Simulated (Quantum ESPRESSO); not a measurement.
# Zr (Im-3m) in Quantum ESPRESSO: a series of runs

The runs below take Zr through phonons, with WC, vdW-DF-cx, PBE.

All numbers are computed with Quantum ESPRESSO 7.5; they aren't measurements. Logs are shortened: lines on timing, memory, paths and dates and some standing lists are left out, and cuts for length are marked.

## (1) Starting point

It takes space group Im-3m (No. 229, cubic). The conventional cell has a = 3.620 Å, b = 3.620 Å, c = 3.620 Å, α = 90.00°, β = 90.00°, γ = 90.00°. Zr (site symmetry m-3m) is surrounded by 8 Zr at 3.14 Å.

This isn't the form of Zr at room conditions, which is hcp.

## (2) Phonons, WC

pw.in reads:

```
&CONTROL
  calculation = 'scf'
  prefix = 'pwscf'
  outdir = './tmp'
  pseudo_dir = './pseudo'
  tprnfor = .true.
  tstress = .true.
  disk_io = 'low'
/
&SYSTEM
  ibrav = 0
  nat = 1
  ntyp = 1
  ecutwfc = 45
  ecutrho = 360
  nbnd = 12
  input_dft = 'wc'
  occupations = 'smearing'
  smearing = 'mv'
  degauss = 0.01469973
/
&ELECTRONS
  conv_thr = 2d-10
  electron_maxstep = 120
  mixing_beta = 0.5
/
ATOMIC_SPECIES
Zr    91.2240 zr_pbe_v1.uspp.F.UPF
CELL_PARAMETERS angstrom
  -1.8100000000    1.8100000000    1.8100000000
   1.8100000000   -1.8100000000    1.8100000000
   1.8100000000    1.8100000000   -1.8100000000
ATOMIC_POSITIONS angstrom
Zr     0.0000000000    0.0000000000    0.0000000000
K_POINTS automatic
8 8 8 0 0 0
```

relax.in reads:

```
&CONTROL
  calculation = 'vc-relax'
  prefix = 'pwscf'
  outdir = './tmp'
  pseudo_dir = './pseudo'
  tprnfor = .true.
  tstress = .true.
  disk_io = 'low'
  nstep = 40
  forc_conv_thr = 0.0001
  etot_conv_thr = 1d-06
/
&SYSTEM
  ibrav = 0
  nat = 1
  ntyp = 1
  ecutwfc = 45
  ecutrho = 360
  nbnd = 12
  input_dft = 'wc'
  occupations = 'smearing'
  smearing = 'mv'
  degauss = 0.01469973
/
&ELECTRONS
  conv_thr = 2d-10
  electron_maxstep = 120
  mixing_beta = 0.5
/
&IONS
  ion_dynamics = 'bfgs'
/
&CELL
  cell_dynamics = 'bfgs'
  press = 0
  press_conv_thr = 0.2
/
ATOMIC_SPECIES
Zr    91.2240 zr_pbe_v1.uspp.F.UPF
CELL_PARAMETERS angstrom
  -1.8100000000    1.8100000000    1.8100000000
   1.8100000000   -1.8100000000    1.8100000000
   1.8100000000    1.8100000000   -1.8100000000
ATOMIC_POSITIONS angstrom
Zr     0.0000000000    0.0000000000    0.0000000000
K_POINTS automatic
8 8 8 0 0 0
```

scf2.in reads:

```
&CONTROL
  calculation = 'scf'
  prefix = 'pwscf'
  outdir = './tmp'
  pseudo_dir = './pseudo'
  tprnfor = .true.
  tstress = .true.
  disk_io = 'low'
/
&SYSTEM
  ibrav = 0
  nat = 1
  ntyp = 1
  ecutwfc = 45
  ecutrho = 360
  nbnd = 12
  input_dft = 'wc'
  occupations = 'smearing'
  smearing = 'mv'
  degauss = 0.01469973
/
&ELECTRONS
  conv_thr = 1d-13
  electron_maxstep = 120
  mixing_beta = 0.5
  startingpot = 'file'
  startingwfc = 'file'
/
ATOMIC_SPECIES
Zr    91.2240 zr_pbe_v1.uspp.F.UPF
CELL_PARAMETERS angstrom
  -1.7662052857    1.7662052857    1.7662052857
   1.7662052857   -1.7662052857    1.7662052857
   1.7662052857    1.7662052857   -1.7662052857
ATOMIC_POSITIONS angstrom
Zr     0.0000000000    0.0000000000    0.0000000000
K_POINTS automatic
8 8 8 0 0 0
```

ph.in reads:

```
phonons of Zr
&INPUTPH
  prefix = 'pwscf'
  outdir = './tmp'
  tr2_ph = 1d-18
  fildyn = 'dyn'
  niter_ph = 90
  alpha_mix(1) = 0.4
/
0.4330127019 0.4330127019 0.4330127019
```

Potentials or basis: GBRV 1.5 PBE.

The run is started by

```bash
$ OMP_NUM_THREADS=1 pw.x -in pw.in > pw.out
$ OMP_NUM_THREADS=1 pw.x -in relax.in > relax.out
$ OMP_NUM_THREADS=1 pw.x -in scf2.in > scf2.out
$ OMP_NUM_THREADS=1 ph.x -in ph.in > ph.out
```

pw.out:

```text
This program is part of the open-source Quantum ESPRESSO suite
     for quantum simulation of materials; please cite
         "P. Giannozzi et al., J. Phys.:Condens. Matter 21 395502 (2009);
         "P. Giannozzi et al., J. Phys.:Condens. Matter 29 465901 (2017);
         "P. Giannozzi et al., J. Chem. Phys. 152 154105 (2020);
     in publications or presentations arising from this work. More details at

     IMPORTANT: XC functional enforced from input :
     Exchange-correlation= WC
                           (   1   4  11   4   0   0   0)
     Any further DFT definition will be discarded
     Please, verify this is what you really want

     Message from routine setup:
     using ibrav=0 with symmetry is DISCOURAGED, use correct ibrav instead

     G-vector sticks info
     --------------------
     sticks:   dense  smooth     PW     G-vecs:    dense   smooth      PW
     Sum         941     471    173                18533     6531    1505

     Using Slab Decomposition

     bravais-lattice index     =            0
     lattice parameter (alat)  =       5.9243  a.u.
     unit-cell volume          =     160.0635 (a.u.)^3
     number of atoms/cell      =            1
     number of atomic types    =            1
     number of electrons       =        12.00
     number of Kohn-Sham states=           12
     kinetic-energy cutoff     =      45.0000  Ry
     charge density cutoff     =     360.0000  Ry
     scf convergence threshold =      2.0E-10
     mixing beta               =       0.5000
     number of iterations used =            8  plain     mixing
     Exchange-correlation= WC
                           (   1   4  11   4   0   0   0)

     celldm(1)=   5.924314  celldm(2)=   0.000000  celldm(3)=   0.000000
     celldm(4)=   0.000000  celldm(5)=   0.000000  celldm(6)=   0.000000

     crystal axes: (cart. coord. in units of alat)
               a(1) = (  -0.577350   0.577350   0.577350 )
               a(2) = (   0.577350  -0.577350   0.577350 )
               a(3) = (   0.577350   0.577350  -0.577350 )

     reciprocal axes: (cart. coord. in units 2 pi/alat)
               b(1) = ( -0.000000  0.866025  0.866025 )
               b(2) = (  0.866025 -0.000000  0.866025 )
               b(3) = (  0.866025  0.866025  0.000000 )

     PseudoPot. # 1 for Zr read from file:
     zr_pbe_v1.uspp.F.UPF
     Pseudo is Ultrasoft + core correction, Zval = 12.0
     Generated by new atomic code, or converted to UPF format
     Using radial grid of  887 points,  6 beta functions with:
                l(1) =   0
                l(2) =   0
                l(3) =   1
                l(4) =   1
                l(5) =   2
                l(6) =   2
     Q(r) pseudized with  6 coefficients,  rinner =    1.200   1.200   1.200
                                                       1.200   1.200

     atomic species   valence    mass     pseudopotential
     Zr               12.00    91.22400     Zr( 1.00)

     48 Sym. Ops., with inversion, found

   Cartesian axes

     site n.     atom                  positions (alat units)
         1        Zr     tau(   1) = (   0.0000000   0.0000000   0.0000000  )

     number of k points=    29  Marzari-Vanderbilt smearing, width (Ry)=  0.0147
                       cart. coord. in units 2pi/alat
        k(    1) = (   0.0000000   0.0000000   0.0000000), wk =   0.0039062
        k(    2) = (   0.1082532   0.1082532   0.0000000), wk =   0.0468750
        k(    3) = (   0.2165064   0.2165064   0.0000000), wk =   0.0468750
        k(    4) = (   0.3247595   0.3247595   0.0000000), wk =   0.0468750
        k(    5) = (  -0.4330127  -0.4330127   0.0000000), wk =   0.0234375
        k(    6) = (   0.2165064   0.1082532   0.1082532), wk =   0.0937500
[... 21 lines left out ...]
        k(   28) = (  -0.8660254  -0.1082532  -0.1082532), wk =   0.0468750
        k(   29) = (  -0.8660254  -0.8660254  -0.8660254), wk =   0.0039062

     Dense  grid:    18533 G-vectors     FFT dimensions: (  36,  36,  36)

     Smooth grid:     6531 G-vectors     FFT dimensions: (  25,  25,  25)

     Initial potential from superposition of free atoms

     starting charge      11.9979, renormalised to      12.0000

     negative rho (up, down):  5.985E-02 0.000E+00
     Starting wfcs are   13 randomized atomic wfcs

     Self-consistent Calculation

     iteration #  1     ecut=    45.00 Ry     beta= 0.50
     Davidson diagonalization with overlap
     ethr =  1.00E-02,  avg # of iterations =  3.3

     Threshold (ethr) on eigenvalues was too large:
     Diagonalizing with lowered threshold

     Davidson diagonalization with overlap
     ethr =  1.26E-04,  avg # of iterations =  2.4

     negative rho (up, down):  5.984E-02 0.000E+00

     total energy              =     -99.07195448 Ry
     estimated scf accuracy    <       0.01631689 Ry

     iteration #  2     ecut=    45.00 Ry     beta= 0.50
     Davidson diagonalization with overlap
     ethr =  1.36E-04,  avg # of iterations =  1.8

     negative rho (up, down):  6.013E-02 0.000E+00

     total energy              =     -99.07419525 Ry
     estimated scf accuracy    <       0.00046143 Ry

     iteration #  3     ecut=    45.00 Ry     beta= 0.50
     Davidson diagonalization with overlap
     ethr =  3.85E-06,  avg # of iterations =  2.8

     negative rho (up, down):  6.031E-02 0.000E+00

     total energy              =     -99.07427054 Ry
     estimated scf accuracy    <       0.00003882 Ry

     iteration #  4     ecut=    45.00 Ry     beta= 0.50
     Davidson diagonalization with overlap
     ethr =  3.23E-07,  avg # of iterations =  1.2

     negative rho (up, down):  6.028E-02 0.000E+00

     total energy              =     -99.07427241 Ry
     estimated scf accuracy    <       0.00000098 Ry

     iteration #  5     ecut=    45.00 Ry     beta= 0.50
     Davidson diagonalization with overlap
     ethr =  8.14E-09,  avg # of iterations =  2.1

     negative rho (up, down):  6.024E-02 0.000E+00

     total energy              =     -99.07427261 Ry
     estimated scf accuracy    <       0.00000005 Ry

     iteration #  6     ecut=    45.00 Ry     beta= 0.50
     Davidson diagonalization with overlap
     ethr =  4.34E-10,  avg # of iterations =  2.0

     negative rho (up, down):  6.025E-02 0.000E+00

     total energy              =     -99.07427262 Ry
     estimated scf accuracy    <          9.7E-10 Ry

     iteration #  7     ecut=    45.00 Ry     beta= 0.50
     Davidson diagonalization with overlap
     ethr =  8.06E-12,  avg # of iterations =  2.7

     negative rho (up, down):  6.024E-02 0.000E+00

     End of self-consistent calculation

          k = 0.0000 0.0000 0.0000 (   791 PWs)   bands (ev):

   -34.9516 -12.5179 -12.5179 -12.5179   8.1190  14.5492  14.5492  14.5492
    16.9876  16.9876  25.7729  25.7729

          k = 0.1083 0.1083 0.0000 (   825 PWs)   bands (ev):

   -34.9311 -12.6612 -12.5620 -12.5188   8.6265  14.2279  14.4025  15.0490
    16.5933  16.9933  26.1458  26.6866

          k = 0.2165 0.2165 0.0000 (   816 PWs)   bands (ev):

   -34.8811 -12.9946 -12.6670 -12.5212   9.8390  13.5657  13.8806  16.4595
    16.5483  17.1123  25.8215  26.9935

          k = 0.3248 0.3248 0.0000 (   814 PWs)   bands (ev):

   -34.8305 -13.3121 -12.7696 -12.5237  10.6581  13.0127  14.1890  16.9145
    17.4151  18.4203  24.1943  24.6790

          k =-0.4330-0.4330 0.0000 (   814 PWs)   bands (ev):

   -34.8094 -13.4396 -12.8114 -12.5247  10.7195  12.8066  15.0106  16.9607
    17.6222  19.6422  23.4043  23.4597

          k = 0.2165 0.1083 0.1083 (   819 PWs)   bands (ev):

   -34.8958 -12.8895 -12.6148 -12.5523   9.5202  13.8482  13.8608  16.0956
    16.2393  17.2398  26.8063  26.9713

          k = 0.3248 0.2165 0.1083 (   815 PWs)   bands (ev):

   -34.8454 -13.1772 -12.7432 -12.5675  10.7240  13.2111  13.5471  16.4387
    17.5107  17.9312  25.0737  26.1462

          k = 0.4330 0.3248 0.1083 (   816 PWs)   bands (ev):

   -34.8095 -13.3683 -12.8437 -12.5725  11.0857  12.9006  14.2060  16.8093
    17.7355  19.8040  23.3206  24.3466

          k = 0.4330 0.2165 0.2165 (   811 PWs)   bands (ev):

   -34.8096 -13.2724 -12.9059 -12.6149  11.6943  12.8088  13.4822  16.6734
    17.6170  20.0984  23.3085  25.3991

          k = 0.5413 0.3248 0.2165 (   817 PWs)   bands (ev):

   -34.7946 -13.2701 -13.0227 -12.6266  11.9079  12.8855  13.5179  16.9831
    17.6608  21.7045  21.9171  24.0951

          k = 0.2165 0.2165 0.2165 (   832 PWs)   bands (ev):

   -34.8580 -13.1257 -12.6327 -12.6327  10.6469  13.1894  13.1894  17.0375
    17.0375  17.9629  26.5135  27.4994

          k = 0.3248 0.3248 0.2165 (   813 PWs)   bands (ev):

   -34.8200 -13.2698 -12.8034 -12.6507  11.6483  12.8006  13.2610  17.2046
    17.5130  20.0589  23.7069  24.9860

          k = 0.4330 0.4330 0.2165 (   812 PWs)   bands (ev):

   -34.8042 -13.3056 -12.8973 -12.6582  11.6787  12.6786  14.0331  17.3136
    17.6803  21.1753  22.0579  24.3296

          k = 0.0000 0.0000 0.2165 (   827 PWs)   bands (ev):

   -34.9114 -12.7028 -12.6074 -12.6074   9.1087  14.4605  14.4605  15.0308
    15.5589  17.4912  27.1076  27.5107

          k = 0.4330 0.3248 0.3248 (   818 PWs)   bands (ev):

   -34.8020 -13.1989 -12.9596 -12.7391  12.3096  12.8611  13.2530  17.4982
    17.6697  21.4884  22.0673  24.1106

          k = 0.0000-0.1083 0.3248 (   819 PWs)   bands (ev):

   -34.8634 -12.9855 -12.7151 -12.6282  10.2667  13.8338  14.0147  15.3772
    16.2948  17.7649  25.9393  27.6326

          k = 0.0000-0.2165 0.4330 (   817 PWs)   bands (ev):

   -34.8149 -13.2799 -12.8203 -12.6238  11.0918  13.5148  13.5259  16.0379
    18.0184  18.2750  24.3155  25.9572

          k = 0.1083-0.1083 0.4330 (   813 PWs)   bands (ev):

   -34.8172 -13.1696 -12.8517 -12.6824  11.3190  12.9930  14.0939  15.5410
    17.4094  18.2379  24.8652  27.3339

          k =-0.8660-0.3248-0.3248 (   818 PWs)   bands (ev):

   -34.7947 -13.3988 -12.8632 -12.6214  11.1356  13.3240  13.9220  16.0137
    18.7202  19.5390  23.2294  25.0727

          k =-0.7578-0.2165-0.3248 (   811 PWs)   bands (ev):

   -34.7843 -13.3028 -12.9732 -12.6860  11.7631  12.9019  13.6627  16.0666
    18.0177  20.2729  23.1546  25.3877

          k =-0.6495-0.2165-0.2165 (   805 PWs)   bands (ev):

   -34.7716 -13.1832 -13.1832 -12.6947  12.5760  12.5760  12.9316  17.2993
    17.2993  21.9490  22.9735  22.9735

          k = 0.4330 0.4330 0.4330 (   820 PWs)   bands (ev):

   -34.7989 -12.9817 -12.9817 -12.9817  12.9312  12.9312  12.9312  17.7398
    17.7398  20.6377  23.7044  23.7044

          k = 0.0000 0.0000 0.4330 (   827 PWs)   bands (ev):

   -34.8204 -13.0127 -12.8292 -12.8292  11.1939  13.2344  14.9042  14.9042
    16.3628  17.9112  25.7658  28.7796

          k = 0.0000-0.1083 0.5413 (   813 PWs)   bands (ev):

   -34.7771 -13.2025 -12.9405 -12.8570  11.7873  12.4053  14.9134  15.4774
    17.9817  18.4139  24.9681  26.4480

          k =-0.8660-0.2165-0.2165 (   812 PWs)   bands (ev):

   -34.7590 -13.2989 -12.9859 -12.8479  11.6848  12.4187  14.8020  15.4149
    19.3005  20.0585  22.7158  24.8236

          k =-0.7578-0.1083-0.2165 (   813 PWs)   bands (ev):

   -34.7485 -13.2237 -13.0948 -12.8852  11.8445  11.9120  14.7477  16.8138
    18.1038  20.6364  23.0071  23.9729

          k = 0.0000-0.0000 0.6495 (   812 PWs)   bands (ev):

   -34.7389 -13.1475 -13.0577 -13.0577  11.5774  11.6090  16.6050  16.6050
    18.0756  18.8120  24.2480  24.2480

          k =-0.8660-0.1083-0.1083 (   818 PWs)   bands (ev):

   -34.7231 -13.1968 -13.1053 -13.0659  11.2899  11.3693  17.0092  17.0860
    19.0754  20.6275  21.8587  22.6602

          k =-0.8660-0.8660-0.8660 (   856 PWs)   bands (ev):

   -34.7081 -13.1539 -13.1539 -13.1539  10.9971  10.9971  18.9856  18.9856
    18.9856  20.7146  20.7146  20.7146

     the Fermi energy is    13.4517 ev

!    total energy              =     -99.07427262 Ry
     estimated scf accuracy    <          9.5E-11 Ry
     smearing contrib. (-TS)   =      -0.00017691 Ry
     internal energy E=F+TS    =     -99.07409572 Ry

     The total energy is F=E-TS. E is the sum of the following terms:
     one-electron contribution =     -18.54962936 Ry
     hartree contribution      =      13.75491109 Ry
     xc contribution           =     -17.67299222 Ry
     ewald contribution        =     -76.60638524 Ry

     convergence has been achieved in   7 iterations

     negative rho (up, down):  6.024E-02 0.000E+00

     Forces acting on atoms (cartesian axes, Ry/au):

     atom    1 type  1   force =     0.00000000    0.00000000    0.00000000

     Total force =     0.000000     Total SCF correction =     0.000000

     Computing stress (Cartesian axis) and pressure

     negative rho (up, down):  6.024E-02 0.000E+00
          total   stress  (Ry/bohr**3)                   (kbar)     P=      -63.24
  -0.00042993   0.00000000   0.00000000          -63.24        0.00        0.00
   0.00000000  -0.00042993  -0.00000000            0.00      -63.24       -0.00
   0.00000000  -0.00000000  -0.00042993            0.00       -0.00      -63.24

=------------------------------------------------------------------------------=
   JOB DONE.
=------------------------------------------------------------------------------=
```

It took 67 s on 1 thread of Arm Neoverse V1, shared host; peak memory 0.09 GiB.

Results:

| Item | Value |
| --- | --- |
| Free energy | -1348.0091 eV |
| Relaxed volume | 22.04 Å³/atom |
| Relaxed cell | a = 3.059 Å, b = 3.059 Å, c = 3.059 Å, α = 109.47°, β = 109.47°, γ = 109.47° |
| Space group after relaxing (to 0.05 Å) | Im-3m (No. 229) |
| Pressure after relaxing | 0.0 GPa |
| Band gap on the k mesh | none (metal or under the smearing width) |
| Highest phonon frequency at the q point run | -32 cm⁻¹ |
| Most unstable mode | 32i cm⁻¹ |

The path:
| step | energy change (eV) | largest force (eV/Å) | pressure (GPa) | volume (Å³) |
| --- | --- | --- | --- | --- |
| 1 | 0.0000 | 0.0000 | -6.32 | 23.72 |
| 2 | -0.0239 | 0.0000 | -3.73 | 22.96 |
| 3 | -0.0349 | 0.0000 | 0.37 | 21.96 |
| 4 | -0.0350 | 0.0000 | -0.01 | 22.04 |
| 5 | -0.0350 | 0.0000 | 0.00 | 22.04 |

Final structure:
```
CELL_PARAMETERS angstrom
-1.76621 1.76621 1.76621
1.76621 -1.76621 1.76621
1.76621 1.76621 -1.76621
ATOMIC_POSITIONS crystal
Zr 0.00000 0.00000 0.00000
```

Levels at points of the mesh, in eV from the Fermi level:
```
              k point  band 3  band 4  band 5  band 6  band 7  band 8  band 9  band 10
   (0.00, 0.00, 0.00)  -25.73  -25.73   -5.46    1.12    1.12    1.12    3.76     3.76
  (0.00, 0.00, -0.50)  -26.10  -25.74   -2.96   -0.80    1.85    3.77    4.49     6.74
(-0.50, -0.50, -0.50)  -26.52  -26.52   -2.79   -2.79    6.00    6.00    6.00     7.81
```

Phonon frequencies in cm⁻¹ (negative: imaginary):
| q point | frequencies |
| --- | --- |
| (0.250, 0.250, 0.250) | -32 -32 -32 |

Phonon modes at q = (0.250, 0.250, 0.250) in reciprocal lattice units:
| mode | symmetry | cm⁻¹ |
| --- | --- | --- |
| 1 | T_2 | -32 |
| 2 | T_2 | -32 |
| 3 | T_2 | -32 |

Caveat: the mesh is thin for the phonons of a metal; the potentials were made for another functional, which shifts forces and pressure; some modes are imaginary.

(Part 1 of 3 ends here.)
